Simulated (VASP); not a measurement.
Runs of VASP 6.6.1 on KTaO3. Symmetry: Pm-3m, No. 221, cubic system. The conventional cell has a = 3.988 Å, b = 3.988 Å, c = 3.988 Å, α = 90.00°, β = 90.00°, γ = 90.00°. Around Ta (site symmetry m-3m) lie 6 O at 1.99 Å. K (site symmetry m-3m) has 12 O at 2.82 Å as nearest neighbours. O (site symmetry 4/mmm) has 2 Ta at 1.99 Å as nearest neighbours. 

```tsv
task	level	potentials or basis	k mesh	ladder	grid for exact exchange (PRECFOCK)	exchange at q = 0	screening parameter	gap on the mesh (eV)	pressure (GPa)
band structure	PBE0	VASP PAW PBE potentials, release 64 (Ta_pv, K_sv, O)	4 × 4 × 4	gaps	Fast	truncated	-	4.23	(b)
band structure	r2SCAN	VASP PAW PBE potentials, release 64 (Ta_pv, K_sv, O)	8 × 8 × 8	gaps	-	-	-	2.60	1.2
band structure	LDA	VASP PAW LDA potentials, release 64 (Ta_pv, K_sv, O)	8 × 8 × 8	gaps	-	-	-	2.02	-
band structure	HSE06	VASP PAW PBE potentials, release 64 (Ta_pv, K_sv, O)	4 × 4 × 4	gaps	Fast	-	0.2 1/A	3.51	0.0
band structure	HSE03	VASP PAW PBE potentials, release 64 (Ta_pv, K_sv, O)	4 × 4 × 4	gaps	Fast	-	-	3.24	0.3
band structure	PBE	VASP PAW PBE potentials, release 64 (Ta_pv, K_sv, O)	8 × 8 × 8	gaps	-	-	-	(a)	-
dielectric tensor	LDA	VASP PAW LDA potentials, release 64 (Ta_pv, K_sv, O)	8 × 8 × 8	free	-	-	-	2.02	-
band structure	PBEsol	VASP PAW PBE potentials, release 64 (Ta_pv, K_sv, O)	8 × 8 × 8	free	-	-	-	2.08	0.3
```

Alike in all rows: no spin polarisation; cell as given; cutoff (eV) 520; smearing gaussian 0.02 eV.

Task: Estimate the missing entries.

Result: (a) 2.18; (b) -0.1.

Caveats: spin-orbit coupling is left out, which moves the levels of the heavy elements; the PAW data sets were made with another functional, which shifts forces and pressure a little (some runs).

A k mesh can miss the band edges, and the runs leave out spin-orbit coupling on Ta.

Not every run made on this cell is shown here.

Time and hardware: 8 timed runs behind this (inputs of 5 atoms) took 28 s to 7.4 min of wall time each (median 3.8 min), on 2 to 4 MPI ranks of various AMD EPYC and Intel Xeon processors. Of these: LDA band structure, 28 s on 2 MPI ranks; PBE band structure, 29 s on 2 MPI ranks; PBEsol band structure, 83 s on 2 MPI ranks; HSE06 band structure, 6.6 min on 4 MPI ranks; PBE0 band structure, 7.1 min on 4 MPI ranks; HSE03 band structure, 7.4 min on 4 MPI ranks. The times give a sense of scale, and aren't a controlled comparison. The hosts were shared with other jobs, which can slow a run.
